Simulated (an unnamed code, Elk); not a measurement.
## YAs: eigenvalues along the path

```yaml
crystal:
  lattice:
    - [0.00000, 2.89300, 2.89300]
    - [2.89300, 0.00000, 2.89300]
    - [2.89300, 2.89300, 0.00000]
  atoms:
    - { symbol: Y, position: [0.00000, 0.00000, 0.00000] }
    - { symbol: As, position: [0.50000, 0.50000, 0.50000] }
```

Atom numbers follow the list: Y1, As2.

The cell is COD entry 9008767, as deposited and not checked against the literature; nothing was relaxed.

Level of theory: DFT, PBE, all-electron APW+lo, Dirac cores, scalar-relativistic bands (Elk 11.2.3 with local patches).

Sampling and basis: a Γ-centred 10×10×10 k mesh, Fermi–Dirac smearing of 0.0544 eV, R·Kmax = 8 on the mean sphere radius, lmax = 10, no spin polarisation; the unnamed code's LAPW agrees with Elk's plain run of this crystal in finding no gap (where the two part, Elk's levels and gaps are left out).

Path points, in fractions of the reciprocal vectors: Γ (0.000, 0.000, 0.000), X (0.500, 0.000, 0.500), U (0.625, 0.250, 0.625), K (0.375, 0.375, 0.750), L (0.500, 0.500, 0.500), W (0.500, 0.250, 0.750). Levels in eV from the Fermi level; bands 10 to 22, counted from the lowest band of the run. The gap is zero.

```
# k(1/Å) point b10 b11 b12 b13 b14 b15 b16 b17 b18 b19 b20 b21 b22
0.000 Γ -11.00 0.49 0.49 0.49 1.39 1.39 1.39 2.16 2.16 3.74 7.78 13.79 13.79
0.155 - -10.92 -0.39 0.18 0.18 1.25 1.84 1.84 2.21 2.74 4.36 8.05 12.87 12.87
0.310 - -10.72 -1.59 -0.22 -0.22 0.91 2.33 2.65 2.65 3.20 6.06 8.77 11.70 11.70
0.465 - -10.46 -2.50 -0.51 -0.51 0.49 2.52 3.50 3.50 3.60 8.03 9.70 9.73 10.82
0.621 - -10.22 -2.99 -0.67 -0.67 0.10 2.75 4.06 4.17 4.17 7.75 9.81 10.48 10.48
0.776 - -10.09 -3.07 -0.73 -0.73 -0.20 2.97 4.49 4.49 4.50 6.18 10.65 10.90 10.90
0.931 - -10.04 -2.91 -0.74 -0.74 -0.40 3.14 4.53 4.53 4.55 5.41 10.63 11.86 12.03
1.086 X -10.04 -2.80 -0.73 -0.73 -0.46 3.20 4.28 4.51 4.51 5.42 10.51 11.99 13.20
1.214 - -10.01 -2.78 -1.31 -0.86 0.04 3.43 4.45 4.45 4.50 5.48 10.27 11.55 13.16
1.342 - -9.92 -2.73 -2.04 -1.14 0.65 4.06 4.27 4.47 4.65 5.88 9.76 10.73 12.66
1.470 U -9.82 -2.72 -2.63 -1.45 1.34 3.99 4.39 4.56 4.93 6.62 9.24 9.94 12.23
1.603 - -9.78 -2.91 -2.53 -1.65 1.75 3.69 4.30 4.59 5.04 7.18 9.15 9.81 11.60
1.736 - -9.76 -3.03 -2.39 -1.89 2.39 3.09 4.24 4.66 4.97 7.88 9.35 9.76 10.55
1.869 - -9.76 -3.03 -2.39 -1.89 2.39 3.09 4.24 4.66 4.97 7.88 9.35 9.76 10.55
2.002 - -9.78 -2.91 -2.53 -1.65 1.75 3.69 4.30 4.59 5.04 7.18 9.15 9.81 11.60
2.135 K -9.82 -2.72 -2.63 -1.45 1.34 3.99 4.39 4.56 4.93 6.62 9.24 9.94 12.23
2.279 - -9.73 -3.29 -2.46 -1.73 2.26 3.57 4.21 4.28 6.07 6.91 8.84 9.79 11.51
2.423 - -9.74 -3.55 -2.22 -1.87 3.11 3.27 3.89 3.93 6.23 7.26 8.73 10.23 10.53
2.567 - -9.89 -3.43 -1.88 -1.83 2.65 3.48 3.52 3.99 5.74 7.80 8.88 9.52 10.62
2.711 - -10.16 -2.96 -1.61 -1.46 2.22 3.02 3.12 3.58 6.33 6.68 9.14 9.89 10.50
2.855 - -10.47 -2.19 -1.20 -0.95 1.87 2.55 2.64 3.01 5.26 6.36 9.14 9.95 11.84
2.999 - -10.75 -1.23 -0.63 -0.38 1.61 2.09 2.09 2.66 3.92 5.31 8.60 11.24 12.25
3.143 - -10.93 -0.18 0.05 0.18 1.44 1.65 1.67 2.37 2.76 4.21 8.01 12.81 13.07
3.287 Γ -11.00 0.49 0.49 0.49 1.39 1.39 1.39 2.16 2.16 3.74 7.78 13.79 13.79
3.443 - -10.92 -0.25 0.04 0.04 1.55 1.55 1.66 2.68 2.68 4.26 8.05 12.69 13.21
3.600 - -10.70 -1.41 -0.64 -0.64 1.87 1.87 1.88 3.74 3.74 5.36 8.67 11.43 11.99
3.757 - -10.37 -2.53 -1.23 -1.23 2.11 2.33 2.33 4.94 4.94 6.25 8.98 10.60 10.60
3.914 - -9.99 -3.47 -1.67 -1.67 2.49 2.91 2.91 5.93 6.15 6.15 9.30 9.30 9.73
4.070 - -9.68 -4.12 -1.94 -1.94 3.09 3.48 3.48 4.94 7.11 7.11 8.33 8.33 11.09
4.227 L -9.55 -4.35 -2.03 -2.03 3.74 3.74 3.75 4.10 7.38 7.38 8.06 8.06 11.94
4.355 - -9.56 -4.28 -2.06 -2.00 3.32 3.70 4.01 4.31 7.04 7.09 8.39 8.41 11.32
4.483 - -9.61 -4.05 -2.14 -1.93 3.03 3.43 4.00 4.93 6.45 6.71 8.91 8.96 10.58
4.611 - -9.67 -3.71 -2.23 -1.87 2.86 3.03 4.11 5.26 5.73 6.78 9.29 9.60 10.09
4.739 - -9.73 -3.27 -2.32 -1.88 2.76 2.79 4.23 4.97 5.08 7.52 9.48 9.83 10.15
4.867 - -9.78 -2.81 -2.38 -2.04 2.72 2.78 4.11 4.53 4.84 8.47 9.53 9.71 10.15
4.995 W -9.79 -2.41 -2.41 -2.33 2.78 2.78 3.85 4.52 4.75 9.20 9.53 9.68 9.68
5.131 - -9.83 -2.60 -2.15 -2.12 1.88 3.57 3.79 4.52 4.78 7.65 9.54 10.14 11.05
5.266 - -9.92 -2.72 -1.73 -1.65 0.98 3.65 4.14 4.52 4.79 6.20 9.77 10.80 12.36
5.402 - -10.01 -2.78 -1.24 -1.04 0.15 3.40 4.43 4.50 4.51 5.51 10.25 11.54 13.04
5.538 X -10.04 -2.80 -0.73 -0.73 -0.46 3.20 4.28 4.51 4.51 5.42 10.51 11.99 13.20
```

Wall times with 2 atoms in the input: unnamed code, 32 s, on one thread (processor not recorded). The unnamed code was a development build.
